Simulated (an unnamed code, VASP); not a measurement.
# AlN in VASP and in the unnamed code

File INCAR:

```
SYSTEM = AlN
PREC = Accurate
ENCUT = 520
EDIFF = 1E-6
ISMEAR = 0
SIGMA = 0.05
LREAL = .False.
LASPH = .True.
NELM = 100
ALGO = Normal
ISIF = 2
LWAVE = .False.
LCHARG = .False.
GGA = PE
NBANDS = 16
```

KPOINTS

```
regular mesh
0
Gamma
  9 9 6
  0 0 0
```

POSCAR

```
AlN
1.0
    3.3134793407      0.0000000000      0.0000000000
   -1.6567396703      2.8695572839      0.0000000000
    0.0000000000      0.0000000000      4.1875902417
Al N
2 2
Direct
    0.3345273419      0.6690546839      0.7805460420
    0.6678606753      0.3357213505      0.2805460420
    0.3310333270      0.6620666539      0.1911594770
    0.6643666603      0.3287333206      0.6911594770
```

Input for the unnamed code:

```yaml
crystal:
  lattice:
    - [3.3134793407, 0.0, 0.0]
    - [-1.6567396703, 2.8695572839, 0.0]
    - [0.0, 0.0, 4.1875902417]
  atoms:
    - { symbol: Al, position: [0.3345273419, 0.6690546839, 0.780546042] }
    - { symbol: Al, position: [0.6678606753, 0.3357213505, 0.280546042] }
    - { symbol: "N", position: [0.331033327, 0.6620666539, 0.191159477] }
    - { symbol: "N", position: [0.6643666603, 0.3287333206, 0.691159477] }
basis:
  ecutwfc: 520.0
kpoints:
  mp_grid: { grid: [9, 9, 6] }
hamiltonian:
  xc: pbe
  pseudopotentials: { kind: paw, paw: { folder: soft_1 } }
scf:
  occupations: { method: gaussian, width: 0.05 }
output:
  forces: true
  stress: true
  eigenvalues: true
```

Change from the starting cell: mode 4 frozen in at -0.246 Å and mode 10 at -0.013 Å (largest displacements).

Alike in both runs: task single point; functional PBE; k mesh 9 × 9 × 6; occupations gaussian, width 0.05 eV; no spin polarisation.

```csv
,VASP,unnamed code
version,VASP 6.6.1,unnamed code
potentials or method,"VASP PAW PBE potentials, release 64 (Al, N)","scalar-relativistic, plane waves, PAW"
plane-wave cutoff (eV),520,520
valence electrons in the cell,16,16
```

|  | VASP | unnamed code | unnamed code less VASP |
| --- | --- | --- | --- |
| gap on the k mesh at the Fermi level (eV) | 3.80 | 3.79 | -0.008 |
| least direct gap on the mesh (eV) | 3.80 | 3.79 | -0.008 |
| pressure (GPa) | 14.7 | 14.8 | +0.12 |
| largest component of the traceless stress (GPa) | 44.25 | 43.97 | -0.275 |
| rms of the force components (eV/Å) | 1.941 | 1.933 | -0.0071 |

Atom by atom the forces differ by 0.007 eV/Å (rms over components). With one functional, cell and mesh, what is left measures potentials, basis and numerics.

Caveats: an odd mesh through Γ misses points on the zone boundary, where band edges often lie; forces of over 1 eV/Å show positions far from the minimum, so gaps and moduli don't describe the material at rest.

Cost of the runs:

- unnamed code: 6.8 s of wall time on 1 thread of an Intel Xeon Platinum 8375C (Ice Lake), started by `dft run input.yaml --threads 1 --pin off --max-ram 2048MiB --backend cpu --events-out ev --progress --plain --runs-dir out`.

Each run was timed once on a host shared with other jobs, which can slow it. A run may also have computed things that aren't shown. The unnamed code was a development build.
